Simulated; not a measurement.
**ZnSe: stiffness from a series of strains**

```
CELL_PARAMETERS angstrom
0.00000 2.83380 2.83380
2.83380 0.00000 2.83380
2.83380 2.83380 0.00000
ATOMIC_POSITIONS crystal
Zn 0.00000 0.00000 0.00000
Se 0.75000 0.75000 0.75000
```

Atom numbers follow the list: Zn1, Se2.

The cell is COD entry 9008857, as deposited and not checked against the literature; nothing was relaxed.

These are results of an electronic-structure code, DFT, PBE, all-electron LAPW, scalar-relativistic, not measurements.

Sampling and basis: a Γ-centred 8×8×8 k mesh, Fermi–Dirac smearing of 0.03 eV, basis error target 1 meV/atom, no spin polarisation.

The strain is applied along the Cartesian axes of the cell as listed (γ is the engineering shear, twice εxy = εyz = εzx). Fractional coordinates are held (clamped ions).

σ is the change of stress from the unstrained cell, whose pressure is 2.12 GPa (positive in compression); in σ tension is positive, so slopes are stress–strain coefficients at that pressure.

Only quantities that a quadratic follows smoothly over the whole series are listed; rougher ones are left out.

```csv
γ,σxy (GPa)
-0.0300,-1.90
-0.0200,-1.23
-0.0100,-0.60
0.0000,0.00
0.0200,1.12
0.0300,1.64
```

Fit the series and read off the stiffness at zero strain.

Least-squares fits y = p0 + p1 x + p2 x² to the rows give σxy (GPa): p1 = 58.9, p2 = -150. So C44 (clamped ions) = 59 GPa.

One run, at γ = 0.0100, is withheld. Predict its row.

The fits give 0.58; the run gave 0.57.

Timing: 7 timed runs behind this (inputs of 2 atoms) took 32 to 44 s of wall time each (median 34 s), on one thread of Arm Neoverse V2 or Intel Xeon Platinum 8259CL (Skylake/Cascade Lake), where recorded. Launch command of the longest: `dft run input.yaml --threads 1 --pin off --max-ram 2048MiB --backend cpu --events-out ev --progress --plain --runs-dir out`. Some hosts were shared, so the times are rough. The program was a development build.
